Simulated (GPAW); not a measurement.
# LuP in GPAW: convergence with plane-wave cutoff (eV)

Input of the first run (plane-wave cutoff (eV) 300); the others differ in this setting and in those tied to it:

Contents of run.py:

```python
from ase.dft.bandgap import bandgap
from ase.io import read, write
from ase.units import GPa
from gpaw import GPAW, PW

atoms = read('POSCAR')

calc = GPAW(mode=PW(300),
            xc='LDA',
            kpts={'size': (6, 6, 6), 'gamma': True},
            occupations={'name': 'fermi-dirac', 'width': 0.05},
            nbands=29,
            convergence={'density': 1e-05, 'energy': 1e-05},
            maxiter=100,
            txt='gpaw.txt')
atoms.calc = calc
energy = atoms.get_potential_energy()
forces = atoms.get_forces()
stress = atoms.get_stress()
calc.write('gs.gpw')
write('result.traj', atoms)
print(f'Energy: {energy:.6f} eV')
print('Forces (eV/A):')
print(forces.round(4))
print('Stress (GPa):', (stress / GPa).round(3))
print('Fermi level:', round(calc.get_fermi_level(), 4), 'eV')
print(f'Gap: {bandgap(calc)[0]:.4f} eV, direct: {bandgap(calc, direct=True)[0]:.4f} eV')
```

Contents of POSCAR:

```
LuP
1.0
    0.0000000000      2.7618574834      2.7618574834
    2.7618574834      0.0000000000      2.7618574834
    2.7618574834      2.7618574834      0.0000000000
Lu P
1 1
Direct
    0.0000000000      0.0000000000      0.0000000000
    0.5000000000      0.5000000000      0.5000000000
```

Potentials or basis: the program's PAW data sets (release 1.2.1) made for this functional, pw.

The run is started by

```bash
$ OMP_NUM_THREADS=1 python run.py
```

The cell comes from a database or a generator and needn't be the stable form of this composition.

Hardware: 1 thread of Arm Neoverse V1, on a shared host.

Task: The values tried are 300, 350, 400, 500, 600, 700, 800, 1000, 1200, loosest first. From which on does the pressure stay within 0.1 GPa of the tightest run that finished?

Result: From 800 on.

| plane-wave cutoff (eV) | energy less the tightest run, at zero smearing (meV/atom) | pressure (GPa) | SCF cycles | CPU time (s) | peak memory (GiB) |
| --- | --- | --- | --- | --- | --- |
| 300 | 200.44 | -7.56 | 10 | 7.7 | 0.14 |
| 350 | 153.14 | -8.22 | 9 | 11 | 0.15 |
| 400 | 93.46 | -8.47 | 10 | 10 | 0.16 |
| 500 | 25.82 | -6.61 | 10 | 15 | 0.16 |
| 600 | 19.13 | -6.24 | 10 | 19 | 0.18 |
| 700 | 9.83 | -6.41 | 10 | 20 | 0.18 |
| 800 | 3.92 | -6.14 | 10 | 26 | 0.2 |
| 1000 | 1.83 | -6.15 | 10 | 34 | 0.23 |
| 1200 | 0.00 | -6.06 | 10 | 32 | 0.26 |

Not settled before the last step: the energy (to 1 meV/atom). The tightest run that finished is the yardstick and may itself not be fully converged.

Caveat, for the tightest run too: one-centre terms of the f shell are cut off. Spin-orbit coupling is left out, which matters for the levels of Lu.
